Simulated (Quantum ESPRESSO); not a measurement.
A calculation with Quantum ESPRESSO 7.5 of Na3N (native input, structure typed inline):

pw.in

```
&CONTROL
  calculation = 'scf'
  prefix = 'pwscf'
  outdir = './tmp'
  pseudo_dir = './pseudo'
  tprnfor = .true.
  tstress = .true.
  disk_io = 'nowf'
/
&SYSTEM
  ibrav = 0
  nat = 4
  ntyp = 2
  ecutwfc = 60
  ecutrho = 480
  nbnd = 24
  occupations = 'smearing'
  smearing = 'fd'
  degauss = 0.00367493
/
&ELECTRONS
  conv_thr = 8d-10
  electron_maxstep = 120
  mixing_beta = 0.5
/
ATOMIC_SPECIES
Na    22.9898 na_pbe_v1.5.uspp.F.UPF
N     14.0070 N.pbe-n-radius_5.UPF
CELL_PARAMETERS angstrom
   4.4849522742    0.0000000000    0.0000000000
  -2.2424761371    3.8840826042    0.0000000000
   0.0000000000    0.0000000000    4.7592360000
ATOMIC_POSITIONS crystal
Na     0.0000000000    0.0000000000    0.5000000000
Na     0.6666666667    0.3333333333    0.0000000000
Na     0.3333333333    0.6666666667    0.0000000000
N      0.0000000000    0.0000000000    0.0000000000
K_POINTS automatic
7 7 6 0 0 0
```

Potentials or basis: SSSP 1.3 efficiency PBE.

Launch:

```bash
$ OMP_NUM_THREADS=1 pw.x -in pw.in > pw.out
```

The cell comes from a database or a generator and needn't be the stable form of this composition.

Question: Write the same calculation in another form: ASE script, structure from a POSCAR.

Answer: As run:

File run.py:

```python
import numpy as np
from ase.calculators.espresso import Espresso, EspressoProfile
from ase.io import read

atoms = read('POSCAR')

input_data = {
    'control': {'calculation': 'scf', 'prefix': 'pwscf', 'outdir': './tmp', 'tprnfor': True, 'tstress': True, 'disk_io': 'nowf'},
    'system': {'ecutwfc': 60.0, 'ecutrho': 480.0, 'nbnd': 24, 'occupations': 'smearing', 'smearing': 'fd', 'degauss': 0.00367493},
    'electrons': {'conv_thr': 8e-10, 'electron_maxstep': 120, 'mixing_beta': 0.5},
}
pseudopotentials = {'N': 'N.pbe-n-radius_5.UPF', 'Na': 'na_pbe_v1.5.uspp.F.UPF'}
profile = EspressoProfile(command='pw.x', pseudo_dir='pseudo')
dft = Espresso(profile=profile, input_data=input_data, pseudopotentials=pseudopotentials, kpts=(7, 7, 6), koffset=(0, 0, 0))
atoms.calc = dft

print(f'energy {atoms.get_potential_energy():.8f} eV')
print('forces (eV/A)')
print(np.round(atoms.get_forces(), 6))
print('stress (eV/A^3, Voigt)')
print(np.round(atoms.get_stress(), 8))
print(f'Fermi level {dft.get_fermi_level():.4f} eV')
```

Contents of POSCAR:

```
Na3N
1.0
    4.4849522742      0.0000000000      0.0000000000
   -2.2424761371      3.8840826042      0.0000000000
    0.0000000000      0.0000000000      4.7592360000
Na N
3 1
Direct
    0.0000000000      0.0000000000      0.5000000000
    0.6666666667      0.3333333333      0.0000000000
    0.3333333333      0.6666666667      0.0000000000
    0.0000000000      0.0000000000      0.0000000000
```

Potentials or basis: SSSP 1.3 efficiency PBE.

Run with:

```bash
$ OMP_NUM_THREADS=1 python run.py
```

Both were run:

|  | native input, structure typed inline | ASE script, structure from a POSCAR |
| --- | --- | --- |
| Pressure | 0.0 GPa | 0.0 GPa |
| Band gap on the k mesh | none (metal or under the smearing width) | none (metal or under the smearing width) |

Keys that steer only the numerical path or the files written may differ.

Run times: of two timed runs behind this (PBE single point; inputs of 4 atoms), the shorter took 75 s of wall time and the longer 77 s, on one thread of Intel Xeon Platinum 8488C (Sapphire Rapids). The hosts were shared with other jobs, which can slow a run.
